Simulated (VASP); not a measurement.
# CsI (Fm-3m) in VASP: notebook

The runs below take CsI through single point, with PBEsol.

Everything below comes from runs of VASP 6.6.1. Logs are shortened: lines on timing, memory, paths and dates and some standing lists are left out, and cuts for length are marked.

## 1. Starting point

The structure is cubic, space group Fm-3m (No. 225). Conventional cell: a = 7.810 Å, b = 7.810 Å, c = 7.810 Å, α = 90.00°, β = 90.00°, γ = 90.00°. Cs (site symmetry m-3m) has 6 I at 3.91 Å as nearest neighbours. Around I (site symmetry m-3m) lie 6 Cs at 3.91 Å.

The cell comes from a database or a generator and needn't be the stable form of this composition.

## 2. Single point, PBEsol

The input, INCAR:

```
PREC     = Accurate       # precision mode
ENCUT    = 220            # plane-wave cutoff, eV
EDIFF    = 1E-6           # SCF threshold, eV
ISMEAR   = 0              # smearing method
SIGMA    = 0.05           # smearing width, eV
LREAL    = F              # projectors in reciprocal space
LASPH    = T              # aspherical terms in the spheres
NELM     = 100            # most SCF steps
ALGO     = Normal         # electronic algorithm
ISIF     = 2              # what is computed and relaxed
LWAVE    = F              # write WAVECAR
LCHARG   = F              # write CHGCAR
GGA      = PS             # functional
ADDGRID  = F
```

The input, KPOINTS:

```
regular mesh
0
Gamma
  6 6 6
```

The input, POSCAR:

```
CsI
1.0
    0.0000000000      3.9050812520      3.9050812520
    3.9050812520      0.0000000000      3.9050812520
    3.9050812520      3.9050812520      0.0000000000
Cs I
1 1
Direct
    0.0000000000      0.0000000000      0.0000000000
    0.5000000000      0.5000000000      0.5000000000
```

Potentials or basis: VASP PAW PBE potentials, release 64 (Cs_sv, I).

Started as:

```
$ cat potpaw_PBE.64/Cs_sv/POTCAR potpaw_PBE.64/I/POTCAR > POTCAR
$ mpirun -np 1 vasp_std > vasp.out
```

OUTCAR:

```text
PREC = Accurate
   ENCUT = 220
   EDIFF = 1E-6
   ISMEAR = 0
   LREAL = F
   LASPH = T
   NELM = 100
   ISIF = 2
   GGA = PS

 Found     16 irreducible k-points:

 Following reciprocal coordinates:
            Coordinates               Weight
  0.000000  0.000000  0.000000      1.000000
  0.166667  0.000000  0.000000      8.000000
  0.333333  0.000000  0.000000      8.000000
  0.500000  0.000000  0.000000      4.000000
  0.166667  0.166667  0.000000      6.000000
  0.333333  0.166667  0.000000     24.000000
   k-points           NKPTS =     16   k-points in BZ     NKDIM =     16   number of bands    NBANDS=     12
   number of dos      NEDOS =    301   number of ions     NIONS =      2
   total plane-waves  NPLWV =  21952
   dimension x,y,z NGX =    28 NGY =   28 NGZ =   28
   dimension x,y,z NGXF=    56 NGYF=   56 NGZF=   56
   ions per type =               1   1
   NGX,Y,Z   is equivalent  to a cutoff of   8.43,  8.43,  8.43 a.u.
   NGXF,Y,Z  is equivalent  to a cutoff of  16.86, 16.86, 16.86 a.u.
 SYSTEM =  unknown system
   PREC   = accura    normal or accurate (medium, high low for compatibility)
   ISTART =      0    job   : 0-new  1-cont  2-samecut
   ICHARG =      2    charge: 1-file 2-atom 10-const
   ISPIN  =      1    spin polarized calculation?
   LNONCOLLINEAR =      F non collinear calculations
   LSORBIT =      F    spin-orbit coupling
   LASPH  =      T    aspherical Exc in radial PAW
   ENCUT  =  220.0 eV  16.17 Ry    4.02 a.u.   6.68  6.68  6.68*2*pi/ulx,y,z
   NELM   =    100;   NELMIN=  2; NELMDL= -5     # of ELM steps
   EDIFF  = 0.1E-05   stopping-criterion for ELM
   LREAL  =      F    real-space projection
   EDIFFG = 0.1E-04   stopping-criterion for IOM
   NSW    =      0    number of steps for IOM
   IBRION =     -1    ionic relax: 0-MD 1-quasi-New 2-CG
   NFREE  =      0    steps in history (QN), initial steepest desc. (CG)
   ISIF   =      2    stress and relaxation
   ISYM   =      2    0-nonsym 1-usesym 2-fastsym
   POTIM  = 0.5000    time-step for ionic-motion
   TEBEG  =    0.0;   TEEND  =   0.0 temperature during run
   PSTRESS=    0.0 pullay stress
   NELECT =      16.0000    total number of electrons
   NUPDOWN=      -1.0000    fix difference up-down
   EMIN   =  10.00;   EMAX   =-10.00  energy-range for DOS
   EFERMI =   0.00;   METHOD = LEGACY
   ISMEAR =     0;   SIGMA  =   0.05  broadening in eV -4-tet -1-fermi 0-gaus
   EFERMI_NEDOS =   21; number of points for ismear=-14 and -15
   IALGO  =     38    algorithm
   IMIX   =      4    mixing-type and parameters
     AMIX     =   0.40;   BMIX     =  1.00
     AMIX_MAG =   1.60;   BMIX_MAG =  1.00
  volume/ion in A,a.u.               =      59.55       401.87
  Fermi-wavevector in a.u.,A,eV,Ry     =   0.838445  1.584432  9.564767  0.702991
  Thomas-Fermi vector in A             =   1.952501
   LORBIT       =      0    0 simple, 1 ext, 2 COOP (PROOUT), +10 PAW based schemes
   GGA     = PS    functional components
   LHFCALC =     F    Hartree Fock is set to
   AEXX    =    0.0000 exact exchange contribution
   IVDW    =     0    specifies the selected vdW correction
   LEPSILON=     F    determine dielectric tensor
   LRPA    =     F    only Hartree local field effects (RPA)
 non-spin polarized calculation
 Gauss-broadening in eV      SIGMA  =   0.05
  energy-cutoff  :      220.00
  volume of cell :      119.10
 maximum number of plane-waves:       899
   NGX = 13   NGY = 13   NGZ = 13

 number of electron      15.9999998 magnetization

 Free energy of the ion-electron system (eV)
  ---------------------------------------------------
  ext. energy  EPLUGINS =         0.00000000
  ---------------------------------------------------
  free energy    TOTEN  =        -5.75475551 eV

  energy without entropy =       -5.75475551  energy(sigma->0) =       -5.75475551

 E-fermi :  -0.5876     XC(G=0):  -6.8747

 val. band max:       -0.8502924374   @ k =   0.0000   0.0000   0.0000
 cond. band min:       2.9260453282   @ k =   0.0000   0.0000   0.0000
 fundamental gap:      3.7763377656
 Fermi energy:        -0.5875795849

 k-point     1 :       0.0000    0.0000    0.0000
  band No.  band energies     occupation
      1     -20.7910      2.00000
      2     -11.0681      2.00000
      3      -7.5739      2.00000
      4      -7.5739      2.00000
      5      -7.5739      2.00000
      6      -0.8503      2.00000
      7      -0.8503      2.00000
      8      -0.8503      2.00000
      9       2.9260      0.00000
     10       4.7643      0.00000
     11       4.7643      0.00000
     12       4.7643      0.00000

 k-point     2 :       0.1667    0.0000    0.0000
  band No.  band energies     occupation
      1     -20.7892      2.00000
      2     -11.0776      2.00000
      3      -7.5748      2.00000
      4      -7.5748      2.00000
      5      -7.5641      2.00000
      6      -1.0915      2.00000
      7      -0.9409      2.00000
      8      -0.9409      2.00000
      9       3.4565      0.00000
     10       4.7306      0.00000
     11       5.0219      0.00000
     12       5.0219      0.00000

 k-point     3 :       0.3333    0.0000    0.0000
  band No.  band energies     occupation
      1     -20.7852      2.00000
      2     -11.0965      2.00000
      3      -7.5765      2.00000
      4      -7.5765      2.00000
      5      -7.5441      2.00000
      6      -1.4773      2.00000
      7      -1.1080      2.00000
      8      -1.1080      2.00000
      9       4.4651      0.00000
     10       5.0167      0.00000
     11       5.7411      0.00000
     12       5.7411      0.00000

 k-point     4 :       0.5000    0.0000    0.0000
  band No.  band energies     occupation
      1     -20.7834      2.00000
      2     -11.1058      2.00000
      3      -7.5774      2.00000
      4      -7.5774      2.00000
      5      -7.5345      2.00000
      6      -1.6403      2.00000
      7      -1.1856      2.00000
      8      -1.1856      2.00000
      9       4.9083      0.00000
     10       5.4210      0.00000
     11       6.4671      0.00000
     12       6.4672      0.00000

 k-point     5 :       0.1667    0.1667    0.0000
  band No.  band energies     occupation
      1     -20.7885      2.00000
      2     -11.0758      2.00000
      3      -7.5900      2.00000
      4      -7.5900      2.00000
      5      -7.5517      2.00000
      6      -1.2103      2.00000
      7      -0.8888      2.00000
      8      -0.8888      2.00000
      9       3.5015      0.00000
     10       4.3383      0.00000
     11       5.3185      0.00000
     12       5.3185      0.00000

 k-point     6 :       0.3333    0.1667    0.0000
  band No.  band energies     occupation
      1     -20.7853      2.00000
      2     -11.0816      2.00000
      3      -7.5990      2.00000
      4      -7.5963      2.00000
      5      -7.5653      2.00000
      6      -1.3923      2.00000
      7      -1.0327      2.00000
      8      -0.9881      2.00000
      9       4.2010      0.00000
     10       4.3613      0.00000
     11       5.9177      0.00000
     12       5.9475      0.00000

 [... further k-points ...]
[... 5 lines left out ...]
  --------------------------------------------------------------------------------------
  -------------------------------------------------------------------------------------
  Total       -0.4583291     -0.4583291     -0.4583291      0.0000000      0.0000000      0.0000000
  in kB       -6.1654931     -6.1654931     -6.1654931      0.0000000      0.0000000      0.0000000
  external PRESSURE =      -6.1654931 kB  Pullay stress =       0.0000000 kB

 VOLUME and BASIS-vectors are now :
 -----------------------------------------------------------------------------
  energy-cutoff  :      220.00
  volume of cell :      119.10
      direct lattice vectors                 reciprocal lattice vectors
     0.000000000  3.905081252  3.905081252    -0.128038309  0.128038309  0.128038309
     3.905081252  0.000000000  3.905081252     0.128038309 -0.128038309  0.128038309
     3.905081252  3.905081252  0.000000000     0.128038309  0.128038309 -0.128038309

 POSITION                                       TOTAL-FORCE (eV/Angst)
 -----------------------------------------------------------------------------------
      0.00000      0.00000      0.00000         0.000000     -0.000000      0.000000
      3.90508      3.90508      3.90508        -0.000000      0.000000     -0.000000
 -----------------------------------------------------------------------------------
    total drift:                                0.000000      0.000000      0.000000

  FREE ENERGIE OF THE ION-ELECTRON SYSTEM (eV)
  ---------------------------------------------------
  free  energy   TOTEN  =        -5.7547555058 eV

  energy  without entropy=       -5.7547555058  energy(sigma->0) =       -5.75475551
```

It took 4.3 s on 1 thread of Intel Xeon 6975P-C (Granite Rapids), shared host; peak memory 0.15 GiB.

The run converged, but some of its settings lie outside the range that counts as converged, so its numbers aren't taken as properties of the crystal.

Results:

| Item | Value |
| --- | --- |
| Free energy | -5.7548 eV |
| Band gap on the k mesh | 3.78 eV, direct |

Caveat: the cutoff is under 1.25 times the usual one of these potentials, so pressure, stress and relaxed cells hold a basis-set (Pulay) error; the PAW data sets were made with another functional, which shifts forces and pressure a little; spin-orbit coupling is left out, which moves the levels of the heavy elements.

## 3. Single point, PBEsol

INCAR is that of step 2.

KPOINTS is that of step 2.

The input, POSCAR:

```
CsI
1.0
    0.0000000000      3.9050812520      3.9050812520
    3.9050812520      0.0000000000      3.9050812520
    3.9050812520      3.9050812520      0.0000000000
Cs I
1 1
Direct
    0.0068730000      0.0052240000      0.0037130000
    0.4739350000      0.5114000000      0.5078310000
```

Potentials or basis: VASP PAW PBE potentials, release 64 (Cs_sv, I).

Started as:

```
$ cat potpaw_PBE.64/Cs_sv/POTCAR potpaw_PBE.64/I/POTCAR > POTCAR
$ mpirun -np 1 vasp_std > vasp.out
```

It took 18 s on 1 thread of Intel Xeon 6975P-C (Granite Rapids), shared host; peak memory 0.18 GiB.

The run converged, but some of its settings lie outside the range that counts as converged, so its numbers aren't taken as properties of the crystal.

Results:

- Free energy: -5.7466 eV
- Largest force: 0.103 eV/Å
- Band gap on the k mesh: 3.78 eV, direct

Caveat: the cutoff is under 1.25 times the usual one of these potentials, so pressure, stress and relaxed cells hold a basis-set (Pulay) error; the PAW data sets were made with another functional, which shifts forces and pressure a little; spin-orbit coupling is left out, which moves the levels of the heavy elements.

## 4. Single point, PBEsol

INCAR: that of step 3 with these lines changed.

```diff
@@ -1,3 +1,3 @@
 PREC     = Accurate       # precision mode
-ENCUT    = 220            # plane-wave cutoff, eV
+ENCUT    = 520            # plane-wave cutoff, eV
 EDIFF    = 1E-6           # SCF threshold, eV
```

The input, KPOINTS:

```
regular mesh
0
Gamma
  4 4 4
```

The input, POSCAR:

```
CsI
1.0
    0.0000000000      3.9050812520      3.9050812520
    3.9050812520      0.0000000000      3.9050812520
    3.9050812520      3.9050812520      0.0000000000
Cs I
1 1
Direct
    0.0000000000      0.0000000000      0.0000000000
    0.5000000000      0.5000000000      0.5000000000
```

Potentials or basis: VASP PAW PBE potentials, release 64 (Cs_sv, I).

Started as:

```
$ cat potpaw_PBE.64/Cs_sv/POTCAR potpaw_PBE.64/I/POTCAR > POTCAR
$ mpirun -np 1 vasp_std > vasp.out
```

OUTCAR:

```text
PREC = Accurate
   ENCUT = 520
   EDIFF = 1E-6
   ISMEAR = 0
   LREAL = F
   LASPH = T
   NELM = 100
   ISIF = 2
   GGA = PS

 Found      8 irreducible k-points:

 Following reciprocal coordinates:
            Coordinates               Weight
  0.000000  0.000000  0.000000      1.000000
  0.250000  0.000000  0.000000      8.000000
  0.500000  0.000000  0.000000      4.000000
  0.250000  0.250000  0.000000      6.000000
  0.500000  0.250000  0.000000     24.000000
 -0.250000  0.250000  0.000000     12.000000
   k-points           NKPTS =      8   k-points in BZ     NKDIM =      8   number of bands    NBANDS=     12
   number of dos      NEDOS =    301   number of ions     NIONS =      2
   total plane-waves  NPLWV =  74088
   dimension x,y,z NGX =    42 NGY =   42 NGZ =   42
   dimension x,y,z NGXF=    84 NGYF=   84 NGZF=   84
   ions per type =               1   1
   NGX,Y,Z   is equivalent  to a cutoff of  12.64, 12.64, 12.64 a.u.
   NGXF,Y,Z  is equivalent  to a cutoff of  25.29, 25.29, 25.29 a.u.
 SYSTEM =  unknown system
   PREC   = accura    normal or accurate (medium, high low for compatibility)
   ISTART =      0    job   : 0-new  1-cont  2-samecut
   ICHARG =      2    charge: 1-file 2-atom 10-const
   ISPIN  =      1    spin polarized calculation?
   LNONCOLLINEAR =      F non collinear calculations
[... 60 lines left out ...]

 k-point     1 :       0.0000    0.0000    0.0000
  band No.  band energies     occupation
      1     -20.7966      2.00000
      2     -11.0686      2.00000
      3      -7.5755      2.00000
      4      -7.5755      2.00000
      5      -7.5755      2.00000
      6      -0.8505      2.00000
      7      -0.8505      2.00000
      8      -0.8505      2.00000
      9       2.9258      0.00000
     10       4.7638      0.00000
     11       4.7638      0.00000
     12       4.7638      0.00000
[... 61 lines left out ...]
 k-point     6 :      -0.2500    0.2500    0.0000
  band No.  band energies     occupation
      1     -20.7893      2.00000
      2     -11.0863      2.00000
      3      -7.6484      2.00000
      4      -7.5796      2.00000
      5      -7.5509      2.00000
      6      -1.4823      2.00000
      7      -1.1701      2.00000
      8      -1.0191      2.00000
      9       4.7589      0.00000
     10       4.8705      0.00000
     11       5.7880      0.00000
     12       5.9551      0.00000

 [... further k-points ...]
[... 5 lines left out ...]
  --------------------------------------------------------------------------------------
  -------------------------------------------------------------------------------------
  Total       -0.3971332     -0.3971332     -0.3971332     -0.0000000     -0.0000000     -0.0000000
  in kB       -5.3422794     -5.3422794     -5.3422794     -0.0000000     -0.0000000     -0.0000000
  external PRESSURE =      -5.3422794 kB  Pullay stress =       0.0000000 kB

 VOLUME and BASIS-vectors are now :
 -----------------------------------------------------------------------------
  energy-cutoff  :      520.00
  volume of cell :      119.10
      direct lattice vectors                 reciprocal lattice vectors
     0.000000000  3.905081252  3.905081252    -0.128038309  0.128038309  0.128038309
     3.905081252  0.000000000  3.905081252     0.128038309 -0.128038309  0.128038309
     3.905081252  3.905081252  0.000000000     0.128038309  0.128038309 -0.128038309

 POSITION                                       TOTAL-FORCE (eV/Angst)
 -----------------------------------------------------------------------------------
      0.00000      0.00000      0.00000         0.000000      0.000000      0.000000
      3.90508      3.90508      3.90508        -0.000000     -0.000000     -0.000000
 -----------------------------------------------------------------------------------
    total drift:                               -0.000000     -0.000000     -0.000000

  FREE ENERGIE OF THE ION-ELECTRON SYSTEM (eV)
  ---------------------------------------------------
  free  energy   TOTEN  =        -5.7544996596 eV

  energy  without entropy=       -5.7544996596  energy(sigma->0) =       -5.75449966
```

It took 7.8 s on 1 thread of Intel Xeon 6975P-C (Granite Rapids), shared host; peak memory 0.24 GiB.

The run converged, but some of its settings lie outside the range that counts as converged, so its numbers aren't taken as properties of the crystal.

Results:

* Free energy: -5.7545 eV
* Pressure: -0.5 GPa
* Band gap on the k mesh: 3.78 eV, direct

Caveat: the PAW data sets were made with another functional, which shifts forces and pressure a little; spin-orbit coupling is left out, which moves the levels of the heavy elements.
